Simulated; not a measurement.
CaGe2Pd2:

```xyz
5
Lattice="-2.1546 2.1546 5.0561 2.1546 -2.1546 5.0561 2.1546 2.1546 -5.0561" Properties=species:S:1:pos:R:3 pbc="T T T"
Pd    2.1546    0.0000    2.5280
Pd    0.0000    2.1546    2.5280
Ge    0.0000    0.0000    6.3078
Ge    0.0000    0.0000    3.8043
Ca    0.0000    0.0000    0.0000
```

The cell is a database's computed one.

Base run:

```yaml
Program: an electronic-structure code
Functional: BLYP
Potentials_or_basis: built-in PAW
Cutoff: "420 eV (not typed: the program's choice for these potentials)"
k_mesh: 9 × 9 × 9
Occupations: fermi-dirac, width 0.05 eV
Spin: no spin polarisation
```

Its results: band gap on the k mesh none (metal or under the smearing width); pressure 7.9 GPa; largest force 0.249 eV/Å.

Question: The run is repeated on the same cell with these changes: functional from BLYP to RPBE. What comes out?

Answer: Band gap on the k mesh none (metal or under the smearing width); pressure 5.4 GPa; largest force 0.181 eV/Å.

Caveats: the PAW data sets come from PBE, with cores solved anew for the run's functional, which leaves a small shift of forces and pressure.

Wall times with 5 atoms in the input: RPBE band structure, 9.7 s; BLYP band structure, 9.7 s. They ran on 2 threads of Intel Xeon 6975P-C (Granite Rapids). The times give a sense of scale, and aren't a controlled comparison. The hosts were shared, so the times are rough. The program was a development build.
